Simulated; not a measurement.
## Notes on Li2CaSiO4

```
Si Ca O Li
1.0
    -2.51199    2.51199    3.22821
     2.51199   -2.51199    3.22821
     2.51199    2.51199   -3.22821
Si Ca O Li
1 1 4 2
Direct
  0.00000 0.00000 0.00000
  0.50000 0.50000 0.00000
  0.33100 0.33100 0.37800
  0.66900 0.04700 0.00000
  0.95300 0.95300 0.62200
  0.04700 0.66900 0.00000
  0.75000 0.25000 0.50000
  0.25000 0.75000 0.50000
```

The numbers come from plane-wave PAW DFT: PBE, no spin polarisation, 420 eV, 7×7×7 Γ-centred k points, fermi-dirac occupations (width 0.1 eV). Nothing was relaxed.

Problem. Metal or insulator? Give the gap.

Solution. The gap is 5.55 eV, indirect (the least direct gap found is 6.06 eV). A semilocal functional usually gives too small a gap.

Problem. Which element gives electrons and which takes them?

Solution. Bader charges in e: Li +0.88, Ca +1.56, Si +3.24, O -1.64. In the mean Si gives up most and O takes most.

Problem. Is it stable against the elements?

Solution. -2.67 eV an atom against the elements' usual phases (free molecules for gases, crystals otherwise, with no correction for O₂ or N₂), so it is bound against them; other compounds may still compete. Relaxing would lower it.

Problem. Where is the largest force?

Solution. The largest is on O3 (and as large on other atoms): 0.92 eV/Å, components (0.55, 0.55, 0.49). It makes 178° with the line to a nearest neighbour, Si1 at 1.63 Å, pointing away from it.

Problem. What does the stress say?

Solution. The pressure is 6.2 GPa (compression positive), so with the atoms held at these fractions the cell would first expand; the forces are large, so a full relaxation may end otherwise.

Origin: a database entry at a rescaled volume.

The run behind this (8 atoms in its input) took 90 s (wall time) on one thread (processor not recorded). The program was a development build.
